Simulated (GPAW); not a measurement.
The system is InGaAs2.

```
CELL_PARAMETERS angstrom
4.22500 0.00000 0.00000
0.00000 4.22500 0.00000
0.00000 0.00000 5.96215
ATOMIC_POSITIONS crystal
In 0.00000 0.00000 0.50000
As 0.00000 0.50000 0.23153
As 0.50000 0.00000 0.76848
Ga 0.50000 0.50000 0.00000
```

The cell comes from a database or a generator and needn't be the stable form of this composition.

- Program: GPAW 26.7.0
- Task: relaxation of cell and atoms
- Functional: PBEsol
- Dispersion: D3(BJ)
- Potentials or basis: PAW data sets generated in the run's folder for this functional
- Cutoff: 600 eV
- Basis: pw
- k mesh: 6 × 6 × 4
- Occupations: fermi-dirac, width 0.05 eV
- Spin: no spin polarisation

At the start: pressure -4.2 GPa; volume 26.61 Å³/atom.

Question: Where does the relaxation end?

Answer: Over 6 steps the energy falls by 25.8 meV/atom and the volume is 24.73 Å³/atom (-7.1 %); space group P-4m2 (No. 115, to 0.05 Å).

Step by step:
| step | energy change (eV) | largest force (eV/Å) | pressure (GPa) | volume (Å³) |
| --- | --- | --- | --- | --- |
| 1 | 0.0000 | 0.0467 | -4.16 | 106.43 |
| 2 | -0.0195 | 0.0354 | -3.80 | 105.64 |
| 3 | -0.1019 | 0.0784 | 0.41 | 98.33 |
| 4 | -0.1029 | 0.0551 | -0.04 | 99.00 |
| 5 | -0.1030 | 0.0454 | -0.03 | 98.98 |
| 6 | -0.1032 | 0.0040 | 0.00 | 98.91 |

Final structure:
```cif
data_structure
_symmetry_space_group_name_H-M 'P 1'
_symmetry_Int_Tables_number 1
_cell_length_a 4.1202
_cell_length_b 4.1202
_cell_length_c 5.8265
_cell_angle_alpha 90.000
_cell_angle_beta 90.000
_cell_angle_gamma 90.000
_cell_volume 98.91
loop_
_atom_site_label
_atom_site_type_symbol
_atom_site_fract_x
_atom_site_fract_y
_atom_site_fract_z
_atom_site_occupancy
In1 In 0.00000 0.00000 0.50000 1
As1 As 0.00000 0.50000 0.23147 1
As2 As 0.50000 0.00000 0.76853 1
Ga1 Ga 0.50000 0.50000 0.00000 1
```

Caveat: the real-space grid changes only in steps as the cell moves; pairwise dispersion overbinds metals, which lowers pressure and volume.

Time and hardware: the PBEsol+D3(BJ) cell relaxation behind this (4 atoms in its input) took 3.2 min of wall time on one thread of AMD EPYC 7R43 (Zen 3). The host was shared, so the time is rough.
